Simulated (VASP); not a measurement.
Crystal: WO3.

```
W O
1.0
     5.30310    0.00000    0.00000
     0.00000    5.30310    0.00000
     0.00000    0.00000    3.93480
W O
2 6
Direct
  0.00000 0.50000 0.06640
  0.50000 0.00000 0.93360
  0.00000 0.50000 0.50600
  0.50000 0.00000 0.49400
  0.25000 0.25000 0.00000
  0.75000 0.25000 0.00000
  0.75000 0.75000 0.00000
  0.25000 0.75000 0.00000
```

```yaml
Program: VASP 6.6.1
Task: relaxation of cell and atoms
Functional: revPBE
Dispersion: D4
Potentials_or_basis: VASP PAW PBE potentials, release 64 (W_sv, O)
Cutoff: 600 eV
k_mesh: 5 × 5 × 7
Occupations: fermi-dirac, width 0.05 eV
Spin: no spin polarisation
```

At the start: pressure 6.9 GPa; volume 13.83 Å³/atom.

Question: Where does the relaxation end?

Answer: Over 13 steps the energy falls by 10.6 meV/atom and the volume is 14.13 Å³/atom (+2.2 %); space group P4/nmm (No. 129, to 0.05 Å).

The path:
| step | energy change (eV) | largest force (eV/Å) | pressure (GPa) | volume (Å³) |
| --- | --- | --- | --- | --- |
| 1 | 0.0000 | 1.4878 | 6.90 | 110.66 |
| 2 | 0.7225 | 2.8927 | -14.59 | 120.47 |
| 3 | -0.0765 | 0.3812 | 0.73 | 112.71 |
| 4 | -0.0771 | 0.2984 | 1.10 | 112.56 |
| 5 | -0.0771 | 0.2777 | 1.24 | 112.52 |
| 6 | -0.0660 | 0.4026 | -2.22 | 114.45 |
| 7 | -0.0842 | 0.0221 | -0.14 | 113.26 |
| 8 | -0.0842 | 0.0247 | -0.12 | 113.24 |
| 9 | -0.0843 | 0.0763 | 0.12 | 113.09 |
| 10 | -0.0843 | 0.0571 | 0.09 | 113.14 |
| 11 | -0.0844 | 0.0371 | 0.05 | 113.11 |
| 12 | -0.0845 | 0.0194 | 0.01 | 113.01 |
| 13 | -0.0845 | 0.0045 | 0.04 | 113.04 |

Final structure:
```xyz
8
Lattice="5.3449 0.0000 0.0000 0.0000 5.3449 0.0000 0.0000 0.0000 3.9570" Properties=species:S:1:pos:R:3 pbc="T T T"
W     0.0000    2.6725    0.2552
W     2.6725    0.0000    3.7018
O     5.3449    2.6725    2.0225
O     2.6725    0.0000    1.9345
O     1.3362    1.3362    0.0000
O     4.0087    1.3362    0.0000
O     4.0087    4.0087    0.0000
O     1.3362    4.0087    0.0000
```

Caveat: the PAW data sets were made with another functional, which shifts forces and pressure a little.

Timing: the revPBE+D4 cell relaxation behind this (8 atoms in its input) needed 5.2 min of wall time on one MPI rank of Intel Xeon 6975P-C (Granite Rapids). Command: `mpirun -np 1 vasp_std > vasp.out`. The host was shared with other jobs, which can slow a run.
